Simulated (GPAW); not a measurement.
Wanted: an ASE script for a GPAW 26.7.0 run.

* Task: equation of state
* Functional: TPSS
* Dispersion: D3
* Potentials or basis: GPAW PAW data sets (gpaw-data 1.2.1)
* Cutoff: 800 eV
* Basis: pw
* k mesh: 10 × 10 × 10
* Occupations: fermi-dirac, width 0.05 eV
* Spin: no spin polarisation
* Eigensolver: davidson
* Maxiter: 150
* Eos scales: [0.94, 0.96, 0.98, 1.0, 1.02, 1.04, 1.06]

The structure of AlN lies in AlN.cif:

```cif
data_AlN
_cell_length_a 3.08863331
_cell_length_b 3.08863331
_cell_length_c 3.08863331
_cell_angle_alpha 60.00000000
_cell_angle_beta 60.00000000
_cell_angle_gamma 60.00000000
_space_group_name_H-M_alt 'P1'
_space_group_name_Hall 'P 1'
_space_group_IT_number 1
loop_
_space_group_symop_operation_xyz
'x,y,z'
loop_
_atom_site_label
_atom_site_type_symbol
_atom_site_symmetry_multiplicity
_atom_site_Wyckoff_symbol
_atom_site_fract_x
_atom_site_fract_y
_atom_site_fract_z
_atom_site_occupancy
Al1 Al 1 a 0.0000000000 0.0000000000 0.0000000000 1
N1 N 1 a 0.2500000000 0.2500000000 0.2500000000 1
```

Measurements of this composition are mostly on another form, of space group No. 186.

These files were run (other wordings do the same):

run.py

```python
from ase.calculators.mixing import SumCalculator
from ase.eos import EquationOfState
from ase.io import Trajectory, read
from ase.units import GPa
from dftd3.ase import DFTD3
from gpaw import GPAW, PW

atoms = read('AlN.cif')

traj = Trajectory('eos.traj', 'w')
volumes, energies = [], []
for x in [0.94, 0.96, 0.98, 1.0, 1.02, 1.04, 1.06]:
    a = atoms.copy()
    a.set_cell(atoms.cell * x**(1 / 3), scale_atoms=True)
    calc = GPAW(mode=PW(800),
                xc='MGGA_X_TPSS+MGGA_C_TPSS',
                kpts={'size': (10, 10, 10), 'gamma': True},
                occupations={'name': 'fermi-dirac', 'width': 0.05},
                nbands=11,
                convergence={'density': 1e-05, 'energy': 1e-05},
                eigensolver='davidson',
                maxiter=150,
                txt=f'eos-{x:.2f}.txt')
    a.calc = SumCalculator([calc, DFTD3(method='tpss', damping='d3zero')])
    energies.append(a.get_potential_energy())
    volumes.append(a.get_volume())
    p = -a.get_stress()[:3].mean() / GPa
    calc.write(f'eos-{x:.2f}.gpw')
    traj.write(a)
    print(f'{x:.2f} {volumes[-1]:10.4f} A^3 {energies[-1]:14.6f} eV {p:9.3f} GPa', flush=True)

v0, e0, B = EquationOfState(volumes, energies, eos='birchmurnaghan').fit()
print(f'V0 = {v0:.4f} A^3, E0 = {e0:.6f} eV, B0 = {B / GPa:.2f} GPa')
```

Potentials or basis: GPAW PAW data sets (gpaw-data 1.2.1), pw.

Launch:

```sh
$ OMP_NUM_THREADS=1 python run.py
```

It gave:

* Equilibrium volume: 10.48 Å³/atom (rough: see the caveat)
* Bulk modulus: 207 GPa (rough)

Caveat: the PAW data sets were made with another functional, which shifts forces and pressure a little.

It took 5.6 min on 1 thread of Arm Neoverse V2, on a shared host, peak memory 0.51 GiB.
